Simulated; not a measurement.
LaHg: one input, then a changed one

The cell is COD entry 1523850, as deposited and not checked against the literature; nothing was relaxed.

First run: DFT, PBE, all-electron LAPW, scalar-relativistic.

Command: `dft run input.yaml --threads 1 --pin off --max-ram 2048MiB --backend cpu --events-out ev --progress --plain --runs-dir out` The run took 15 s on 1 thread of Intel(R) Xeon(R) 6975P-C (Granite Rapids), on a shared host, peak memory 0.42 GiB.

```yaml
crystal:
  lattice:
    - [3.837, 0.0, 0.0]
    - [0.0, 3.837, 0.0]
    - [0.0, 0.0, 3.837]
  atoms:
    - { symbol: La, position: [0.5, 0.5, 0.5] }
    - { symbol: Hg, position: [0.0, 0.0, 0.0] }
kpoints:
  mp_grid: { grid: [11, 11, 11] }
  band_path:
    path:
      - [0.0, 0.0, 0.0]
      - [0.0, 0.5, 0.0]
      - [0.5, 0.5, 0.0]
      - [0.0, 0.0, 0.0]
      - [0.5, 0.5, 0.5]
      - [0.0, 0.5, 0.0]
      - [0.5, 0.5, 0.5]
      - [0.5, 0.5, 0.0]
    npoints: 14
scf:
  occupations: { method: fermi_dirac, width: 0.08 }
hamiltonian:
  xc: pbe
  pseudopotentials: { kind: all_electron, lapw: { basis_error: 0.001 } }
output:
  forces: true
  stress: true
  eigenvalues: true
  populations: true
  dos: { projected: true, de: 0.2, e_range: [-14, 8] }
```

Result: converged; pressure 3.53 GPa; 11 SCF iterations.

Spin–orbit coupling is left out, though it moves levels of the heavy atoms by tenths of an eV or more.

A second input differs as follows:

```diff
@@ -22,4 +22,5 @@
 scf:
   occupations: { method: fermi_dirac, width: 0.08 }
+  max_iter: 50
 hamiltonian:
   xc: pbe
@@ -30,4 +31,4 @@
   eigenvalues: true
   populations: true
-  dos: { projected: true, de: 0.2, e_range: [-14, 8] }
+total_charge: -6
```

Q: What is wrong with it, and what does the program do?

A: The fault is a charge that the system can't hold (a charged periodic cell is solved on a neutralising background, which makes energy and pressure unphysical). The run converged; pressure -39.8 GPa; 18 SCF iterations. Such numbers aren't properties of the crystal. The log ends:
```
  k-point 55: bands = ["-239.2176", "-172.8788", "-172.8788", "-172.8788", "-99.7365", "-77.4725", "-77.4681", "-77.4681", "-77.4681", "-77.4647", "-77.4647", "-77.4647", "-77.0213", "-77.0213", "-77.0213", "-76.9903", "-76.9903", "-48.2140", "-48.2140", "-48.2140", "-13.9562", "1.2191", "1.2191", "1.2216", "8.2961", "8.3314", "8.3314", "8.5378", "8.5378", "12.1006", "13.5732", "13.5732", "14.1428", "20.7230", "20.7230", "20.7516", "21.4472", "21.4547", "21.4547", "21.7960", "22.7791", "22.7791"]
--- Löwdin populations: 2 sites ---
  site symbol       q [e]
     0     La     61.9180
     1     Hg     79.3958
  spilling = 0.011792 (of n_electrons = 143.000000)
```
